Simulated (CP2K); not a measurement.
# LiO under changes of volume

One of the cells (8.175 Å³/atom); the others are scaled copies at fixed shape and fractional positions:

```
CELL_PARAMETERS angstrom
2.53812 0.00000 0.00000
0.00000 2.53812 0.00000
0.00000 0.00000 2.53812
ATOMIC_POSITIONS crystal
O 0.00000 0.00000 0.00000
Li 0.50000 0.50000 0.50000
```

The cell comes from a database or a generator and needn't be the stable form of this composition.

- Program: CP2K 2026.2
- Functional: r2SCAN
- Potentials or basis: POTENTIAL_UZH O GTH-SCAN-q6, Li GTH-SCAN-q3; TZVP-MOLOPT-SCAN-GTH basis
- Density cutoff: 11565 eV
- k mesh: 10 × 10 × 10
- Occupations: fermi-dirac, width 0.01 eV
- Spin: no spin polarisation

```tsv
volume (Å³/atom)	energy over the lowest point (meV/atom)	pressure (GPa)
7.685	0.00	-2.5
7.848	3.46	-4.3
8.012	8.60	-5.9
8.175	15.33	-7.3
8.339	23.40	-8.5
8.502	32.66	-9.6
8.666	?	?
```

Task: What does the run at 8.666 Å³/atom give?

Result: Energy over the lowest point 42.99 meV/atom; pressure -10.6 GPa.

Worked out: A Birch-Murnaghan fit of order 3 (a polynomial in V^(-2/3)) to the other rows has its minimum at 7.49 Å³/atom, just outside them, with B0 = V·E''(V) = 100 GPa and B' = 4.3. It gives 43.06 meV/atom at 8.666 Å³/atom, against the run's 42.99, and -dE/dV = -10.6 GPa, against -10.6.

Energies are extrapolated to zero smearing.

Caveats: the basis of atomic orbitals isn't converged, which shifts pressures, moduli and gaps; an odd number of electrons without spin polarisation forces a metal; a magnetic or distorted state may lie lower.

Run times: 7 timed runs behind this (r2SCAN single point; inputs of 2 atoms) took 25 to 36 s of wall time each (median 31 s), on one thread of Intel Xeon 6975P-C (Granite Rapids). Launch command: `OMP_NUM_THREADS=1 cp2k.psmp -i lio_eos.inp -o lio_eos.out`. The hosts were shared with other jobs, which can slow a run.
